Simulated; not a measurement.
A plane-wave DFT run (scalar-relativistic PAW potentials unless the input names others): input and command.

```yaml
crystal:
  lattice:
    - [2.9383334008, 0.0, 0.0]
    - [-1.4691667004, 2.5446713699, 0.0]
    - [0.0, 0.0, 9.7945316991]
  atoms:
    - { symbol: Hg, position: [0.0, 0.0, 0.0] }
    - { symbol: Hg, position: [0.3333333333, 0.6666666667, 0.25] }
    - { symbol: Hg, position: [0.0, 0.0, 0.5] }
    - { symbol: Hg, position: [0.6666666667, 0.3333333333, 0.75] }
basis:
  ecutwfc: 420
kpoints:
  mp_grid: { grid: [18, 18, 6] }
hamiltonian:
  xc: pbe
  dispersion: d3bj
scf:
  occupations: { method: gaussian, width: 0.1 }
  max_iter: 60
output:
  forces: true
  eigenvalues: true
  stresss: true
```

```bash
dft run input.yaml --threads 1 --pin off --max-ram 2560MiB --backend cpu --events-out ev --progress --plain --runs-dir out
```

What will the program do with this input?

The program refuses it, because of a misspelt key (the key output.stress typed as stresss). With the key spelt rightly it is accepted.

Abridged log:
```
Error: YAML parse error: error: line 24 column 3: unknown field `stresss`, expected one of write_density, write_potential, write_potential_components, volumetric_format, write_bands, fatbands, populations, hubbard, elf, band_densities, bader, dos, optics, efg, charged_corrections, wannier, polarization, topological_invariants, transmission, current_voltage, crpa, pair_interaction, rpa_energy, embedding, core_levels, xc_energy_on_converged_density, boltztrap, local_orbitals, orbitals, eigenstates, states_by_energy, atomic_orbital_hamiltonian, active_space, given_orbital_levels, support_matrices ...
  --> <input>:24:3
   |
22 |   forces: true
23 |   eigenvalues: true
24 |   stresss: true
   |   ^ unknown field `stresss`, expected one of write_density, write_potential, write_potential_components, volumetric_format, write_bands, fatbands, populations, hubbard, elf, band_densities, bader, dos, optics, efg, charged_corrections, wannier, polarization, topological_invariants, transmission, current_voltage, crpa, pair_interaction, rpa_energy, embedding, core_levels, xc_energy_on_converged_density, boltztrap, local_orbitals, orbitals, eigenstates, states_by_energy, atomic_orbital_hamiltonian, active_space, given_orbital_levels, support_matrices, forces, stress, cutoff_correction, eige ...
```